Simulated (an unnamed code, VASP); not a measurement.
# One calculation of Sb, two programs

```
Sb
1.0
    -1.42809    1.42809    1.42809
     1.42809   -1.42809    1.42809
     1.42809    1.42809   -1.42809
Sb
1
Direct
  0.00000 0.00000 0.00000
```

Alike in both runs: task relaxation of cell and atoms; functional PBEsol; k mesh 10 × 10 × 10; occupations gaussian, width 0.1 eV; no spin polarisation.

|  | VASP | unnamed code |
| --- | --- | --- |
| version | VASP 6.6.1 | unnamed code |
| potentials or method | VASP PAW PBE potentials, release 64 (Sb) | scalar-relativistic, plane waves, PAW |
| plane-wave cutoff (eV) | 600 | 420 |
| valence electrons in the cell | 5 | 15 |

VASP gave:

```
gap on the k mesh at the Fermi level, each at its own relaxed structure (eV) : none
relaxed volume (Å³/atom)                                                     : 26.29
relaxed cell length with the largest relative difference (Å)                 : 3.244
energy change over the relaxation (meV/atom)                                 : -7583
```

Which values does the unnamed code return?

gap on the k mesh at the Fermi level, each at its own relaxed structure (eV): none; relaxed volume (Å³/atom): 26.09; relaxed cell length with the largest relative difference (Å): 3.236; energy change over the relaxation (meV/atom): -7353.

A gap of «none» marks a metal or a gap that the smearing closes. The two sets of potentials don't hold the same shells in valence.

Caveats: the volume moved by over 15 % (VASP); the PAW data sets were made with another functional, which shifts forces and pressure a little (VASP). The runs have no spin-orbit coupling, so splittings on Sb are missing.

How long it took:

- unnamed code: 11 s of wall time on 1 thread of an Intel Xeon Platinum 8259CL (Skylake/Cascade Lake), started by `dft run input.yaml --threads 1 --pin off --max-ram 2560MiB --backend cpu --events-out ev --progress --plain --runs-dir out`.

Each time is that of a single run on a host shared with other jobs, which can slow it. The unnamed code's time covers its whole relaxation, of 13 steps. The unnamed code was a development build.
